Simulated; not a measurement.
CoO: the effect of functional

Crystal: CoO.

```
Co O
1.0
     1.53500    0.88623    2.48778
    -1.53500    0.88623    2.48778
     0.00000   -1.77246    2.48778
Co O
1 1
Direct
  0.00000 0.00000 0.00000
  0.50000 0.50000 0.50000
```

The cell is a database's computed one.

The cell isn't the ideal one: volume scaled by 1.06.

Alike in all runs:

```yaml
Program: an electronic-structure code
Task: single point
Potentials_or_basis: all-electron LAPW, scalar-relativistic
Basis_error_allowed: 0.001 eV/atom
k_mesh: 11 × 11 × 11
Occupations: fermi-dirac, width 0.05 eV
Spin: collinear spin, ferromagnetic start
Starting_moments: "[2.0, 0.0] μB"
```

```csv
functional,cutoff,gap on the mesh (eV),pressure (GPa),moment (μB)
LDA,347 eV (chosen from the basis error),none,-24.7,2.97
PBEsol,347 eV (chosen from the basis error),?,?,?
r2SCAN,348 eV (chosen from the basis error),0.73,-10.0,3.00
```

What does the run with functional PBEsol give?

gap on the mesh none; pressure -17.5 GPa; moment 2.99 μB.

Caveats: a cell with one magnetic atom can't hold antiferromagnetic order, which such compounds often take; semilocal functionals often make such compounds metallic where correlation or magnetic order opens a gap, which also shifts bond lengths (some runs); an odd mesh through Γ misses points on the zone boundary, where band edges often lie (some runs).

A gap of «none» marks a metal or a gap under the smearing width.

Wall-clock times with 2 atoms in the input: LDA single point, 35 s; PBEsol single point, 41 s; r2SCAN single point, 79 s. They ran on 2 threads of AMD EPYC 7R43 (Zen 3). Launch command: `dft run input.yaml --threads 2 --pin off --max-ram 6144MiB --backend cpu --events-out ev --progress --plain --runs-dir out`. Each time covers all that its run computed. The hosts were shared, so the times are rough. The program was a development build.
